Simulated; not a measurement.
**EuAl2Ga2 (I4/mmm): equation of state**

An exercise on one series of results from a longer session: the logs are not shown, and one member is left open.

Program: an electronic-structure code. Level of theory: DFT r²SCAN, scalar-relativistic, plane waves, PAW. These are calculated values, not measurements.

1 further run of the same task is left out (it didn't finish). Runs told in other sessions of the task aren't counted.

**The starting structure**

The structure is tetragonal, space group I4/mmm (No. 139). The conventional cell has a = 4.279 Å, b = 4.279 Å, c = 10.894 Å, α = 90.00°, β = 90.00°, γ = 90.00°. Al (site symmetry -4m2) is surrounded by 4 Ga at 2.60 Å. Eu (site symmetry 4/mmm) is surrounded by 8 Ga at 3.27 Å and 8 Al at 3.46 Å. Around Ga (site symmetry 4mm) lie 1 Ga at 2.48 Å and 4 Al at 2.60 Å.

Coordinates:

```cif
data_structure
_symmetry_space_group_name_H-M 'P 1'
_symmetry_Int_Tables_number 1
_cell_length_a 6.2307
_cell_length_b 6.2307
_cell_length_c 6.2307
_cell_angle_alpha 139.839
_cell_angle_beta 139.839
_cell_angle_gamma 58.098
_cell_volume 99.71
loop_
_atom_site_label
_atom_site_type_symbol
_atom_site_fract_x
_atom_site_fract_y
_atom_site_fract_z
_atom_site_occupancy
Al1 Al 0.75000 0.25000 0.50000 1
Al2 Al 0.25000 0.75000 0.50000 1
Eu1 Eu 0.00000 0.00000 0.00000 1
Ga1 Ga 0.61398 0.61398 0.00000 1
Ga2 Ga 0.38602 0.38602 0.00000 1
```

This cell comes from an earlier session at r²SCAN: 19.942 Å³/atom at 0.00 GPa, on a 10×10×10 mesh.

Volume factors to run: 0.980, 1.020, 0.960, 1.040, 1.070.

Set-up of the first run:

Input file input.yaml:

```yaml
crystal:
  lattice:
    - [-2.1249004861, 2.1249004861, 5.4103238024]
    - [2.1249004861, -2.1249004861, 5.4103238024]
    - [2.1249004861, 2.1249004861, -5.4103238024]
  atoms:
    - { symbol: Al, position: [0.75, 0.25, 0.5] }
    - { symbol: Al, position: [0.25, 0.75, 0.5] }
    - { symbol: Eu, position: [0.0, 0.0, 0.0], spin: 7.53 }
    - { symbol: Ga, position: [0.6139781955, 0.6139781955, 0.0] }
    - { symbol: Ga, position: [0.3860218045, 0.3860218045, 0.0] }
basis:
  ecutwfc: 500
  ecutrho_ratio: 4
kpoints:
  mp_grid: { grid: [10, 10, 10] }
hamiltonian:
  xc: r2scan
scf:
  occupations: { method: gaussian, width: 0.05 }
output:
  forces: true
  stress: true
  eigenvalues: true
  populations: true
magnetization:
  spin_polarized: true
relax:
  f_tol: 0.01
  max_steps: 40
  cell: { stress_tol: 0.1, fix: [volume] }
```

On the command line:

```bash
dft run input.yaml --threads 4 --pin off --max-ram 7168MiB --backend cpu --events-out ev --progress --plain --runs-dir out
```

Steps of the session up to this table: At 0.980 of the relaxed volume; Volume × 1.020; Volume × 0.960; Volume × 1.040; Scaling the volume by 1.070.

One of the session's tables, all rows but one given; the rest of the session is left out.

It belongs to the step «Energy and pressure against volume». 

```
volume (Å³/atom)  energy (meV/atom)  pressure (GPa)  moment of atom 3 (μB)
          19.144               7.15            2.99                   6.83
          19.543               1.72            1.41                   6.84
          19.942               0.00            0.00                   6.85
          20.341               1.60           -1.26                   6.86
          20.739                  ?               ?                      ?
          21.338              17.78           -3.82                   6.88
```

Estimate the missing values for volume (Å³/atom) = 20.739.

Worked estimate for «energy (meV/atom)». A straight line through the neighbours (20.341, 1.60) and (21.338, 17.78) gives 1.60 + (17.78 − 1.60) × (20.739 − 20.341) / (21.338 − 20.341) = 8.06; a parabola fitted to 3 rows on both sides gives 5.97.

**Answer.** energy (meV/atom): 6.16; pressure (GPa): -2.38; moment of atom 3 (μB): 6.87. In «energy (meV/atom)» the line misses by +1.90 and the parabola by -0.19.

Caveats from the session: Warnings in the runs' records: given moment on shells, stability check not made.

Timing: 6 of the runs behind this (inputs of 5 atoms) needed 1.7 to 2.2 min of wall time each (median 1.9 min), on 4 threads of Arm Neoverse V2. The hosts were shared, and the program was a development build.
